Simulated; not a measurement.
Below is a relaxed structure of SiRu. It was relaxed at this level from a Materials Project cell.

These are results of DFT PBE, scalar-relativistic, plane waves, PAW, not measurements. Cutoff 420 eV, Γ-centred mesh, Gaussian smearing, no spin polarisation.

```yaml
crystal:
  lattice:
    - [2.93652, 0.00000, 0.00000]
    - [0.00000, 2.93652, 0.00000]
    - [0.00000, 0.00000, 2.93652]
  atoms:
    - { symbol: Si, position: [0.50000, 0.50000, 0.50000] }
    - { symbol: Ru, position: [0.00000, 0.00000, 0.00000] }
```

Energies over the elements count from the elements' standard structures at the same level, with no fitted energy shifts.

Task: What space group does it have?

Result: Pm-3m (No. 221), the caesium chloride type. Conventional cell: a = 2.937 Å. Si is surrounded by 8 Ru at 2.54 Å and 6 Si at 2.94 Å; Ru is surrounded by 8 Si at 2.54 Å and 6 Ru at 2.94 Å.

Task: What is its formation energy per atom?

Result: −0.63 eV/atom. A negative formation energy is needed for stability but isn't enough: competing phases decide.

Task: Is it a metal?

Result: Yes, bands cross the Fermi level on the 18×18×18 mesh.

The last run used an 18×18×18 mesh for its 2-atom cell and Gaussian smearing of 0.10 eV. A structure relaxed within its symmetry needn't be a true minimum.

Wall times with 2 atoms in the input, where recorded: PBE single point (2 runs), 0.49 to 1.3 s each; PBE cell relaxation (2 runs), 1.9 to 12 s each. They ran on one thread of Intel Xeon Platinum 8488C (Sapphire Rapids). The times give a sense of scale, and aren't a controlled comparison. The hosts were shared, so the times are rough. The program was a development build.
